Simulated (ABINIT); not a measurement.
The system is Li2S.

```
CELL_PARAMETERS angstrom
0.00000 2.84450 2.84450
2.84450 0.00000 2.84450
2.84450 2.84450 0.00000
ATOMIC_POSITIONS crystal
S 0.00000 0.00000 0.00000
Li 0.75000 0.75000 0.75000
Li 0.25000 0.25000 0.25000
```

Program: ABINIT 10.8.3 (patched build). Alike in all runs: task single point; potentials or basis SG15 NC PBE v1.2; no spin polarisation; cell as given; k mesh 6 × 6 × 6; cutoff (eV) 707; smearing fixed.

Task: Order these runs on this cell by their band gap on the k mesh, lowest first.
A. level HSE06; most SCF steps 60
B. level PBEsol
C. level PBE0; most SCF steps 60

Result: B (3.21 eV), A (4.33 eV), C (5.05 eV).

Caveats: Libxc's HSE differs a little from that of other programs (some runs).

A k mesh can miss the band edges.

Runs at the PBE level aren't shown here.

Timing: 3 timed runs behind this (inputs of 3 atoms) needed 1.4 s to 23 min of wall time each, on 8 MPI ranks of Intel Xeon Platinum 8259CL (Skylake/Cascade Lake) or Intel Xeon Platinum 8488C (Sapphire Rapids). The hosts were shared, so the times are rough.
